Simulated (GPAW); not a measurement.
# GaN (P6_3mc) in GPAW: settings compared

Aim: see how the results for GaN move with the level of theory and the settings. Levels: OLYP, WC, r2SCAN+D3(BJ), LDA, PBE. Tasks: relaxation of cell and atoms, electron localisation function, single point.

Program: GPAW 26.7.0. These are calculated values, not measurements. Logs are shortened: lines on timing, memory, paths and dates and some standing lists are left out, and cuts for length are marked. The log counts tension as positive stress, the text compression.

**The experiment to reproduce.**

“Studying electronic properties in GaN without electrical contacts using γ-γ vs e−-γ Perturbed Angular Correlations”, 2019, pmc:6823545 quotes, for a bulk crystal of GaN: band gap 3.503 ± 0.005 eV (direct).

The runs below are set against these values where they give the same quantity.

### Step 1. The structure

It takes space group P6_3mc (No. 186, hexagonal). The conventional cell has a = 3.180 Å, b = 3.180 Å, c = 5.166 Å, α = 90.00°, β = 90.00°, γ = 120.00°. Ga (site symmetry 3m) has 4 N at 1.94 to 1.95 Å as nearest neighbours. N (site symmetry 3m) is surrounded by 4 Ga at 1.94 to 1.95 Å.

### Step 2. Relaxation of cell and atoms, OLYP

File run.py:

```python
from ase import Atoms
from ase.filters import FrechetCellFilter
from ase.io import write
from ase.optimize import LBFGS
from gpaw import GPAW, PW, setup_paths

setup_paths.insert(0, '.')

atoms = Atoms(['Ga', 'Ga', 'N', 'N'],
              cell=[[3.18, 0.0, 0.0],
                    [-1.59, 2.753960784, 0.0],
                    [0.0, 0.0, 5.166]],
              scaled_positions=[[0.6666666667, 0.3333333333, 0.5],
                                [0.3333333333, 0.6666666667, 0.0],
                                [0.6666666667, 0.3333333333, 0.875],
                                [0.3333333333, 0.6666666667, 0.375]],
              pbc=True)

calc = GPAW(mode=PW(800),
            xc='GGA_X_OPTX+GGA_C_LYP',
            kpts={'size': (7, 7, 4), 'gamma': True},
            occupations={'name': 'fermi-dirac', 'width': 0.05},
            nbands=18,
            convergence={'density': 1e-06, 'energy': 1e-06, 'eigenstates': 1e-10},
            eigensolver='davidson',
            maxiter=150,
            txt='gpaw.txt')
atoms.calc = calc
opt = LBFGS(FrechetCellFilter(atoms), trajectory='relax.traj', logfile='-')
done = opt.run(fmax=0.02, steps=60)
calc.write('gs.gpw')
write('result.traj', atoms)
print('Converged:', done)
print('Cell:', atoms.cell.cellpar().round(4))
print('Volume:', round(atoms.get_volume(), 4))
print(atoms.get_scaled_positions().round(5))
```

Potentials or basis: PAW data sets generated in the run's folder for this functional, pw.

On the command line:

```sh
$ gpaw-setup -f GGA_X_OPTX+GGA_C_LYP Ga N
$ OMP_NUM_THREADS=1 python run.py
```

gpaw.txt:

```text
__  _  _
 | _ |_)|_||  |
 |__||  | ||/\| - 26.7.0

Input parameters:
  mode=PW(ecut=800.0),
  convergence={'density': 1e-06, 'energy': 1e-06, 'eigenstates': 1e-10},
  eigensolver=Davidson(niter=2),
  kpts=MonkhorstPack(size=(7, 7, 4), gamma=True),
  maxiter=150,
  nbands=18,
  occupations=Occupations(name='fermi-dirac', width=0.05),
  xc=XC(name='GGA_X_OPTX+GGA_C_LYP')

Diagonalizing LCAO Hamiltonian
Converting LCAO to pw mode

           N

           Ga
        N

        Ga

Atoms  # Å, Bohr magnetons
|   | symbol |         x |        y |        z |    initial magnetic moments |
|---|--------|-----------|----------|----------|-----------------------------|
| 0 |     Ga |  1.590000 | 0.917987 | 2.583000 | ( 0.0000,  0.0000,  0.0000) |
| 1 |     Ga | -0.000000 | 1.835974 | 0.000000 | ( 0.0000,  0.0000,  0.0000) |
| 2 |      N |  1.590000 | 0.917987 | 4.520250 | ( 0.0000,  0.0000,  0.0000) |
| 3 |      N | -0.000000 | 1.835974 | 1.937250 | ( 0.0000,  0.0000,  0.0000) |

Unit cell  # Å
| periodic |         x |        y |        z |  lengths |     angles |
|----------|-----------|----------|----------|----------|------------|
|      yes |  3.180000 | 0.000000 | 0.000000 | 3.180000 |  90.000000 |
|      yes | -1.590000 | 2.753961 | 0.000000 | 3.180000 |  90.000000 |
|      yes |  0.000000 | 0.000000 | 5.166000 | 5.166000 | 120.000000 |

Number of symmetries: 6
Symmetry operations  # r_c * U_cc + t_c -> r_c
|   | kind |            matrix            |
|---|------|------------------------------|
| 0 |  σ   |  1, 1, 0,  0,-1, 0,  0, 0, 1 |
| 1 |  E   |  1, 0, 0,  0, 1, 0,  0, 0, 1 |
| 2 |  C3  |  0, 1, 0, -1,-1, 0,  0, 0, 1 |
| 3 |  σ   |  0,-1, 0, -1, 0, 0,  0, 0, 1 |
| 4 |  σ   | -1, 0, 0,  1, 1, 0,  0, 0, 1 |
| 5 |  C3  | -1,-1, 0,  1, 0, 0,  0, 0, 1 |

BZ-sampling:
  Number of BZ points: 196
  Number of IBZ points: 28

  Monkhorst-Pack size: [7, 7, 4]
  Monkhorst-Pack shift: [0.0, 0.0, 0.125]

K-points  # in reciprocal-cell coordinates
|     |                                coordinates |     weight |
|-----|--------------------------------------------|------------|
|   0 | (  0.00000000,   0.00000000,   0.00000000) | 0.00510204 |
|   1 | (  0.00000000,   0.00000000,   0.25000000) | 0.01020408 |
|   2 | (  0.00000000,   0.00000000,   0.50000000) | 0.00510204 |
|   3 | (  0.14285714,   0.00000000,  -0.25000000) | 0.03061224 |
|   4 | (  0.14285714,   0.00000000,   0.00000000) | 0.03061224 |
|   5 | (  0.14285714,   0.00000000,   0.25000000) | 0.03061224 |
|   6 | (  0.14285714,   0.00000000,   0.50000000) | 0.03061224 |
|   7 | (  0.28571429,  -0.14285714,   0.00000000) | 0.03061224 |
|   8 | (  0.28571429,  -0.14285714,   0.25000000) | 0.06122449 |
|   9 | (  0.28571429,  -0.14285714,   0.50000000) | 0.03061224 |
| ... |                                            |            |
|  27 | (  0.42857143,   0.42857143,   0.50000000) | 0.03061224 |
[... 80 lines left out ...]
density mixing:
  MSR1-Mixer
  Pratt-step length: 0.05
  Maximum mixing coefficient: 0.75
  Old densities: 10
  SVD Regularization: 0.005
  Good broyden scale: 1.0
  Trust region scale: 1.0
  Backstep threshold: 4.0
  History deletion threshold: 6.0
  Fourier metric: weight=20.0, sigma=0.015

occupation numbers:
  Fermi-Dirac:
    width: 0.0500  # eV

poisson solver:
  ecut: 6400.0  # eV

xc functional:
  name: GGA_X_OPTX+GGA_C_LYP with 2 nearest neighbor stencil

convergence criteria:
- Maximum integral of absolute [dens]ity change: 1e-06 electrons / valence electron
- Maximum [total energy] change in last 3 cyles: 1e-06 eV / valence electron
- Maximum integral of absolute [eigenst]ate change: 1e-10 eV^2 / valence electron
maximum number of iterations: 150

SCF iterations
|iter     | |      energy | eigst |  dens |
|---------|-|-------------|-------|-------|
|iter:   1| |  -25.433831 | -0.20 |       |
|iter:   2| |  -24.469280 | -1.87 | -0.56 |
|iter:   3| |  -21.816152 | -0.53 | -0.61 |
|iter:   4| |  -21.856688 | -2.15 | -1.29 |
|iter:   5| |  -21.879502 | -2.99 | -1.54 |
|iter:   6| |  -21.878422 | -3.84 | -2.44 |
|iter:   7| |  -21.878616 | -4.83 | -2.98 |
|iter:   8| |  -21.878617 | -6.35 | -3.86 |
|iter:   9| |  -21.878616c| -7.19 | -4.03 |
|iter:  10| |  -21.878617c| -7.51 | -4.33 |
|iter:  11| |  -21.878617c| -9.07 | -4.94 |
|iter:  12| |  -21.878617c|-10.01c| -5.69 |
|iter:  13| |  -21.878617c|-10.45c| -6.02c|

Converged in 13 steps
Energy contributions relative to reference atoms: (reference = -108780.894165)

Energy contributions:
  Kinetic:          70.130120
  Coulomb:         -60.655505
  Zero:              0.280785
  External:          0.000000
  Xc:              -31.634016
  Entropy:          -0.000000
  Spinorbit:         0.000000
  ----------------------------
  Free energy:     -21.878617
  Extrapolated:    -21.878617

dipole moment: (-0.000029, -0.000036, -11.461161)  # |e|*Ang

Fermi level: 7.669
Eigenvalues  # (at kpt = [0.000, 0.000, 0.000])
| band index |      eig [eV] | occ [0-2] |
|------------|---------------|-----------|
|          0 |        -9.315 |     2.000 |
|          1 |        -7.004 |     2.000 |
|          2 |        -0.259 |     2.000 |
|          3 |         5.666 |     2.000 |
|          4 |         5.666 |     2.000 |
|          5 |         6.650 |     2.000 |
[... 505 lines left out ...]
Forces  # eV/Ang
|        x |       y |        z |
|----------|---------|----------|
|  0.00000 | 0.00000 |  0.11572 |  # Ga   0
| -0.00000 | 0.00000 |  0.11564 |  # Ga   1
|  0.00000 | 0.00000 | -0.11594 |  # N    2
| -0.00000 | 0.00000 | -0.11590 |  # N    3

Interpolating wave functions to new cell

           N

        N  Ga

        Ga

Atoms  # Å, Bohr magnetons
|   | symbol |         x |        y |         z |    initial magnetic moments |
|---|--------|-----------|----------|-----------|-----------------------------|
| 0 |     Ga |  1.629034 | 0.940523 |  2.639098 | ( 0.0000,  0.0000,  0.0000) |
| 1 |     Ga | -0.000000 | 1.881046 | -0.009473 | ( 0.0000,  0.0000,  0.0000) |
| 2 |      N |  1.629034 | 0.940523 |  4.644470 | ( 0.0000,  0.0000,  0.0000) |
| 3 |      N | -0.000000 | 1.881046 |  1.995813 | ( 0.0000,  0.0000,  0.0000) |

Unit cell  # Å
| periodic |         x |         y |        z |  lengths |     angles |
|----------|-----------|-----------|----------|----------|------------|
|      yes |  3.258068 | -0.000000 | 0.000000 | 3.258068 |  90.000000 |
|      yes | -1.629034 |  2.821569 | 0.000000 | 3.258068 |  90.000000 |
|      yes | -0.000000 |  0.000000 | 5.297142 | 5.297142 | 120.000000 |

Number of symmetries: 6
Symmetry operations  # r_c * U_cc + t_c -> r_c
|   | kind |            matrix            |
|---|------|------------------------------|
| 0 |  σ   |  1, 1, 0,  0,-1, 0,  0, 0, 1 |
| 1 |  E   |  1, 0, 0,  0, 1, 0,  0, 0, 1 |
| 2 |  C3  |  0, 1, 0, -1,-1, 0,  0, 0, 1 |
| 3 |  σ   |  0,-1, 0, -1, 0, 0,  0, 0, 1 |
| 4 |  σ   | -1, 0, 0,  1, 1, 0,  0, 0, 1 |
| 5 |  C3  | -1,-1, 0,  1, 0, 0,  0, 0, 1 |

BZ-sampling:
  Number of BZ points: 196
  Number of IBZ points: 28

  Monkhorst-Pack size: [7, 7, 4]
  Monkhorst-Pack shift: [0.0, 0.0, 0.125]

K-points  # in reciprocal-cell coordinates
|     |                                coordinates |     weight |
|-----|--------------------------------------------|------------|
|   0 | (  0.00000000,   0.00000000,   0.00000000) | 0.00510204 |
|   1 | (  0.00000000,   0.00000000,   0.25000000) | 0.01020408 |
|   2 | (  0.00000000,   0.00000000,   0.50000000) | 0.00510204 |
|   3 | (  0.14285714,   0.00000000,  -0.25000000) | 0.03061224 |
|   4 | (  0.14285714,   0.00000000,   0.00000000) | 0.03061224 |
|   5 | (  0.14285714,   0.00000000,   0.25000000) | 0.03061224 |
|   6 | (  0.14285714,   0.00000000,   0.50000000) | 0.03061224 |
|   7 | (  0.28571429,  -0.14285714,   0.00000000) | 0.03061224 |
|   8 | (  0.28571429,  -0.14285714,   0.25000000) | 0.06122449 |
|   9 | (  0.28571429,  -0.14285714,   0.50000000) | 0.03061224 |
| ... |                                            |            |
|  27 | (  0.42857143,   0.42857143,   0.50000000) | 0.03061224 |
[... 175 lines left out ...]
Forces  # eV/Ang
|        x |        y |        z |
|----------|----------|----------|
| -0.00000 | -0.00000 |  0.08334 |  # Ga   0
|  0.00000 | -0.00000 |  0.08332 |  # Ga   1
| -0.00000 |  0.00000 | -0.08365 |  # N    2
|  0.00000 |  0.00000 | -0.08356 |  # N    3

Interpolating wave functions to new cell

           N

        N  Ga

        Ga

Atoms  # Å, Bohr magnetons
|   | symbol |         x |        y |         z |    initial magnetic moments |
|---|--------|-----------|----------|-----------|-----------------------------|
| 0 |     Ga |  1.630327 | 0.941270 |  2.641688 | ( 0.0000,  0.0000,  0.0000) |
| 1 |     Ga | -0.000000 | 1.882539 | -0.007836 | ( 0.0000,  0.0000,  0.0000) |
| 2 |      N |  1.630327 | 0.941270 |  4.644492 | ( 0.0000,  0.0000,  0.0000) |
| 3 |      N | -0.000000 | 1.882539 |  1.994882 | ( 0.0000,  0.0000,  0.0000) |

Unit cell  # Å
| periodic |         x |        y |        z |  lengths |     angles |
|----------|-----------|----------|----------|----------|------------|
|      yes |  3.260654 | 0.000000 | 0.000000 | 3.260654 |  90.000000 |
|      yes | -1.630327 | 2.823809 | 0.000000 | 3.260654 |  90.000000 |
|      yes | -0.000000 | 0.000000 | 5.299046 | 5.299046 | 120.000000 |

Number of symmetries: 6
Symmetry operations  # r_c * U_cc + t_c -> r_c
|   | kind |            matrix            |
|---|------|------------------------------|
| 0 |  σ   |  1, 1, 0,  0,-1, 0,  0, 0, 1 |
| 1 |  E   |  1, 0, 0,  0, 1, 0,  0, 0, 1 |
| 2 |  C3  |  0, 1, 0, -1,-1, 0,  0, 0, 1 |
| 3 |  σ   |  0,-1, 0, -1, 0, 0,  0, 0, 1 |
| 4 |  σ   | -1, 0, 0,  1, 1, 0,  0, 0, 1 |
| 5 |  C3  | -1,-1, 0,  1, 0, 0,  0, 0, 1 |

BZ-sampling:
  Number of BZ points: 196
  Number of IBZ points: 28

  Monkhorst-Pack size: [7, 7, 4]
  Monkhorst-Pack shift: [0.0, 0.0, 0.125]

K-points  # in reciprocal-cell coordinates
|     |                                coordinates |     weight |
|-----|--------------------------------------------|------------|
|   0 | (  0.00000000,   0.00000000,   0.00000000) | 0.00510204 |
|   1 | (  0.00000000,   0.00000000,   0.25000000) | 0.01020408 |
|   2 | (  0.00000000,   0.00000000,   0.50000000) | 0.00510204 |
|   3 | (  0.14285714,   0.00000000,  -0.25000000) | 0.03061224 |
|   4 | (  0.14285714,   0.00000000,   0.00000000) | 0.03061224 |
|   5 | (  0.14285714,   0.00000000,   0.25000000) | 0.03061224 |
|   6 | (  0.14285714,   0.00000000,   0.50000000) | 0.03061224 |
|   7 | (  0.28571429,  -0.14285714,   0.00000000) | 0.03061224 |
|   8 | (  0.28571429,  -0.14285714,   0.25000000) | 0.06122449 |
|   9 | (  0.28571429,  -0.14285714,   0.50000000) | 0.03061224 |
| ... |                                            |            |
|  27 | (  0.42857143,   0.42857143,   0.50000000) | 0.03061224 |
[... 376 lines left out ...]
Fermi level: 6.756
Eigenvalues  # (at kpt = [0.000, 0.000, 0.000])
| band index |      eig [eV] | occ [0-2] |
|------------|---------------|-----------|
|          0 |        -9.553 |     2.000 |
|          1 |        -7.532 |     2.000 |
|          2 |        -0.587 |     2.000 |
|          3 |         4.910 |     2.000 |
|          4 |         4.910 |     2.000 |
|          5 |         5.844 |     2.000 |
[... 8 lines left out ...]
|         14 |        17.268 |     0.000 |
|         15 |        17.268 |     0.000 |
|        ... |               |           |
|         17 |        20.824 |     0.000 |

Gap: 1.760 eV
Transition (v -> c):
  (s=0, k=0, n=7, [0.00, 0.00, 0.00]) -> (s=0, k=0, n=8, [0.00, 0.00, 0.00])
No difference between direct/indirect transitions

Stress tensor  # eV/Ang^3
|        x |        y |         z |
|----------|----------|-----------|
| 0.000056 | 0.000000 | -0.000000 |
| 0.000000 | 0.000056 |  0.000000 |
| 0.000000 | 0.000000 |  0.001492 |

Forces  # eV/Ang
|        x |       y |        z |
|----------|---------|----------|
|  0.00000 | 0.00000 |  0.00420 |  # Ga   0
| -0.00000 | 0.00000 |  0.00420 |  # Ga   1
| -0.00000 | 0.00000 | -0.00458 |  # N    2
| -0.00000 | 0.00000 | -0.00451 |  # N    3

# Writing to gs.gpw (mode='')
```

Wall time 73 s (1 thread of AMD EPYC 9R14 (Zen 4), shared host); peak memory 0.26 GiB.

Results:

```yaml
Free_energy: -22.0563 eV
Relaxed_volume: 12.20 Å³/atom
Relaxed_cell: a = 3.261 Å, b = 3.261 Å, c = 5.298 Å, α = 90.00°, β = 90.00°, γ = 120.00°
Space_group_after_relaxing_to_0.05_Å: P6_3mc (No. 186)
Energy_gained_by_relaxing: 44.4 meV/atom
Ionic_steps: 6
Pressure_after_relaxing: -0.1 GPa
Largest_force_after_relaxing: 0.005 eV/Å
Band_gap_on_the_k_mesh: 1.76 eV, direct
```

Forces on the atoms (eV/Å):
```
Ga   0.000  0.000  0.004
Ga   0.000  0.000  0.004
N    0.000  0.000 -0.005
N    0.000  0.000 -0.005
```

The path:
| step | energy change (eV) | largest force (eV/Å) | pressure (GPa) | volume (Å³) |
| --- | --- | --- | --- | --- |
| 1 | 0.0000 | 0.1948 | 15.91 | 45.24 |
| 2 | -0.0531 | 0.0934 | 12.98 | 45.79 |
| 3 | -0.1730 | 0.1159 | 1.59 | 48.35 |
| 4 | -0.1766 | 0.0837 | 0.27 | 48.70 |
| 5 | -0.1775 | 0.0391 | -0.09 | 48.79 |
| 6 | -0.1777 | 0.0046 | -0.09 | 48.79 |

Final structure:
```
Ga N
1.0
     3.26100    0.00000    0.00000
    -1.63050    2.82411    0.00000
     0.00000    0.00000    5.29778
Ga N
2 2
Direct
  0.66667 0.33333 0.49876
  0.33333 0.66667 0.99876
  0.66667 0.33333 0.87624
  0.33333 0.66667 0.37622
```

Caveat: the data sets keep Ga 3d, Li 1s and Be 1s frozen, and some such compounds lay over 1.5 % in volume off other programs; the real-space grid changes only in steps as the cell moves. Zero-point motion and thermal expansion aren't in these numbers.

(Part 1 of 3 ends here.)
